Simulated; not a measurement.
# LuHg: atoms shaken at random, then relaxed with the cell

Level of theory: DFT, LDA, all-electron LAPW, scalar-relativistic.

Command: `dft run input.yaml --threads 1 --pin off --max-ram 2048MiB --backend cpu --events-out ev --progress --plain --runs-dir out` The run took 7.5 min on 1 thread of Arm Neoverse V2, on a shared host.

```yaml
crystal:
  lattice:
    - [3.607, 0.0, 0.0]
    - [0.0, 3.607, 0.0]
    - [0.0, 0.0, 3.607]
  atoms:
    - { symbol: Lu, position: [0.50273749, 0.50313399, 0.50348576] }
    - { symbol: Hg, position: [0.01223596, 0.04243344, 0.01578968] }
kpoints:
  mp_grid: { grid: [6, 6, 6] }
scf:
  occupations: { method: fermi_dirac, width: 0.05 }
hamiltonian:
  xc: lda
  pseudopotentials: { kind: all_electron, lapw: { basis_error: 0.001 } }
output:
  forces: true
  stress: true
relax:
  f_tol: 0.01
  max_steps: 80
  cell: {}
```

No spin–orbit coupling, which matters for the heavy atoms here.

The cell comes from COD entry 1523433, which wasn't checked; take it as a given geometry. The listed cell was then made from it by scaling, straining or moving an atom.

Each frame lists the cell vectors (Å), then Cartesian positions (Å) and forces (eV/Å). Free energies count from the first step, -929543.9068 eV.

The walk took 6 evaluations in all; steps that aren't listed are left out.

Step 1: E = 0.0 meV, P = -3.92 GPa

```
cell 3.6070 0.0000 0.0000 0.0000 3.6070 0.0000 0.0000 0.0000 3.6070
Lu    1.8134    1.8148    1.8161     0.069   0.248   0.089
Hg    0.0441    0.1531    0.0570    -0.069  -0.248  -0.089
```

Step 2:

```
cell 3.4906 0.0031 0.0008 0.0031 3.4963 0.0041 0.0008 0.0041 3.4909
Lu    1.7715    1.8204    1.7791
Hg    0.0281    0.0908    0.0363
```

Step 3: E = -56.4 meV, P = -0.17 GPa

```
cell 3.5420 0.0022 0.0007 0.0022 3.5449 0.0029 0.0007 0.0029 3.5422
Lu    1.7960    1.8408    1.8031     0.015   0.078   0.020
Hg    0.0296    0.0959    0.0382    -0.015  -0.078  -0.020
```

Step 4: E = -57.7 meV, P = 0.01 GPa

```
cell 3.5397 0.0007 0.0002 0.0007 3.5417 0.0009 0.0002 0.0009 3.5398
Lu    1.7960    1.8479    1.8036     0.004   0.023   0.005
Hg    0.0273    0.0851    0.0352    -0.004  -0.023  -0.005
```

**Question.** Give the energy and forces of step 2.

**Answer.** E = -35.3 meV, P = 4.07 GPa
```
Lu    1.7715    1.8204    1.7791     0.012   0.074   0.016
Hg    0.0281    0.0908    0.0363    -0.012  -0.074  -0.016
```

**Question.** How does the relaxation end?

**Answer.** It converges, with a = 3.540 Å, b = 3.540 Å, c = 3.540 Å, α = 90.00°, β = 90.00°, γ = 90.00° (conventional cell, space group Pm-3m). The last solve (on a basis chosen afresh for the final cell, so its energy is not quite comparable) gives E = -57.8 meV, P = 0.00 GPa:
```
cell 3.5403 0.0000 0.0000 0.0000 3.5407 0.0000 0.0000 0.0000 3.5403
Lu    1.7967    1.8510    1.8043     0.000   0.001   0.000
Hg    0.0265    0.0808    0.0341     0.000  -0.001   0.000
```
